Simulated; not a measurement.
Method: DFT PBE, scalar-relativistic, plane waves, PAW. All cells share a 420 eV cutoff and Γ-centred k meshes spaced at most 0.3 Å⁻¹ (0.19 for metals, 2π included).

All energies are static (0 K, no zero-point motion). Only the structures computed here compete, so a lower one can exist. The k mesh leaves about 4 meV/atom of noise in metals. No run is spin-polarised.

5 distinct structures were compared, and only named types are asked about.

(1) Which is lower for LiGa, the rock salt or the CuAu (L1_0) structure, and by how much?

(2) Which is lower for LiGa, the NaTl (B32) or the rock salt structure, and by how much?

(3) Which is lower for LiGa, the CoSn (Li on Co sites) or the CuAu (L1_0) structure, and by how much?

Results:

(1) The CuAu (L1_0) structure, by 324 meV/atom. It takes 15.6 Å³/atom against 18.8.

(2) The NaTl (B32) structure, by 382 meV/atom. It takes 15.3 Å³/atom against 18.8.

(3) The CuAu (L1_0) structure, by 259 meV/atom. It takes 15.6 Å³/atom against 18.2.

Timing: 10 of the runs behind this (PBE cell relaxation) took 4.7 s to 4.2 min of wall time each (median 27 s), on 1 to 2 threads of Arm Neoverse V1 or Arm Neoverse V2 (where recorded). Some hosts were shared, so the times are rough. The program was a development build.
